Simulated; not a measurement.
**Relaxing Ta₂C**

Level of theory: DFT PBE, scalar-relativistic, plane waves, PAW. Settings: 420 eV cutoff, 15×15×8 k-mesh, Gaussian smearing of 0.10 eV, no spin polarisation.

What was changed: relaxed at 2 GPa.

Spin–orbit coupling is left out, which can shift energies with elements as heavy as these.

Input:

```yaml
crystal:
  lattice:
    - [3.1019200592, 0.0, 0.0]
    - [-1.5509600296, 2.6863415718, 0.0]
    - [0.0, 0.0, 4.9303104647]
  atoms:
    - { symbol: Ta, position: [0.3333333333, 0.6666666667, 0.2528876] }
    - { symbol: Ta, position: [0.6666666667, 0.3333333333, 0.7471124] }
    - { symbol: C, position: [0.0, 0.0, 0.0] }
basis:
  ecutwfc: 420
kpoints:
  mp_grid: { grid: [15, 15, 8] }
hamiltonian:
  xc: pbe
scf:
  occupations: { method: gaussian, width: 0.1 }
output:
  forces: true
  stress: true
  eigenvalues: true
relax:
  adjacent_minimum: "off"
  f_tol: 0.008
  max_steps: 50
  cell: { stress_tol: 0.08, p_target: 2.0 }
```

F is the free energy. Steps run on the plane waves of an earlier cell, but the last one, and at times one on the way, on a freshly chosen basis, so a repeated geometry can differ a little in energy. The relaxation lowers the enthalpy F + PV at the target pressure, so F itself can rise.

At step 2 F + PV rises: a step can overshoot before the optimiser corrects it.

Steps:

| step | F − F(1) (eV) | largest force component (eV/Å) | V (Å³/atom) | P (GPa) |
| --- | --- | --- | --- | --- |
| 1 | 0.0000 | 0.157 | 13.694 | 5.45 |
| 2 | 0.0082 | 0.448 | 14.207 | -3.37 |
| 3 | -0.0104 | 0.079 | 13.850 | 2.19 |
| 4 | -0.0107 | 0.012 | 13.852 | 2.01 |
| 5 | -0.0106 | 0.000 | 13.852 | 2.00 |
| 6 | -0.0112 | 0.000 | 13.852 | 2.02 |

Relaxed structure:

```
CELL_PARAMETERS angstrom
3.11353 0.00000 0.00000
-1.55676 2.69640 0.00000
0.00000 0.00000 4.94976
ATOMIC_POSITIONS crystal
Ta 0.33333 0.66667 0.25327
Ta 0.66667 0.33333 0.74673
C 0.00000 0.00000 0.00000
```

It takes space group P-3m1 (No. 164, trigonal). Conventional cell: a = 3.114 Å, b = 3.114 Å, c = 4.950 Å, α = 90.00°, β = 90.00°, γ = 120.00°. Ta (site symmetry 3m) is surrounded by 3 C at 2.19 Å. C (site symmetry -3m) is surrounded by 6 Ta at 2.19 Å.

The run converged. The run took about 40 core-seconds.